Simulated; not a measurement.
**Ideal shear of a crystal plane in TiSi**

Computed with DFT PBEsol, scalar-relativistic, plane waves, PAW. The runs took a 420 eV cutoff, a Γ-centred 11×8×3 mesh and Gaussian smearing (0.15 eV). No spin polarisation. Energies are free energies at this smearing, counted from the undisturbed cell; pressure is positive in compression.

Zero of the scan (relaxed at this level; it needn't be the usual structure):

```
CELL_PARAMETERS angstrom
0.00000 -3.62244 0.00000
0.00000 0.00000 -4.96380
12.90363 0.00000 0.00000
ATOMIC_POSITIONS crystal
Ti 0.75000 0.62941 0.21306
Ti 0.75000 0.62941 0.71306
Ti 0.25000 0.37059 0.03694
Ti 0.25000 0.37059 0.53694
Ti 0.25000 0.12941 0.28694
Ti 0.25000 0.12941 0.78694
Ti 0.75000 0.87059 0.96306
Ti 0.75000 0.87059 0.46306
Si 0.75000 0.14637 0.14706
Si 0.75000 0.14637 0.64706
Si 0.25000 0.85363 0.10294
Si 0.25000 0.85363 0.60294
Si 0.25000 0.64637 0.35294
Si 0.25000 0.64637 0.85294
Si 0.75000 0.35363 0.89706
Si 0.75000 0.35363 0.39706
```

The cut lies on the cell's a–b face, a (1 0 0) plane (indices in the standard cell, whose axes needn't be the Cartesian ones shown) of area 17.98 Å², between layers 0.95 Å apart. Vector c is tilted by f times 1·a + 0·b (length 3.622 Å) with the atoms' Cartesian places fixed: one unrelaxed fault a cell. The traction is dγ/du, the slope of γ against the slip u in Å. Some rows repeat others by symmetry and weren't run.

| f | γ (mJ/m²) | traction (GPa) |
| --- | --- | --- |
| 0.0000 | 0 | 0.0 |
| 0.1000 | 591 | 33.2 |
| 0.2000 | 2458 | 70.1 |
| 0.3000 | 5521 | 94.1 |
| 0.4000 | 8728 | 73.5 |
| 0.5000 | 10174 | 0.0 |
| 0.6000 | 8728 | -73.5 |
| 0.7000 | 5521 | -94.1 |
| 0.8000 | 2458 | -70.1 |
| 0.9000 | 591 | -33.2 |

Q: Read off the first barrier and the stress needed to climb it, and compare with Frenkel's sinusoid.

A: The first sampled maximum lies at f = 0.500, a slip of 1.81 Å, with γ ≈ 10174 mJ/m², which stands in for the unstable fault energy γ_us, and the steepest sampled slope before it is 94.1 GPa. A sinusoid γ = γ_us sin²(πu/λ) with its maximum there has λ = 3.62 Å and a largest slope πγ_us/λ = 88.2 GPa (1 mJ/m² per Å = 0.01 GPa).

Q: Is there a metastable fault on this line?

A: Apart from points where γ returns to about zero, no local minimum shows among the samples, so at this sampling the line offers no fault for a dislocation to split on; a fault can still lie off the line.

The cut is rigid; relaxing the faces lowers these energies and usually the stresses.

In a metal these slopes depend on the k mesh and the smearing.

Cost: 6 runs of about 5.8 core-minutes in all, on AMD EPYC 9R45 (Zen 5) (shared hosts).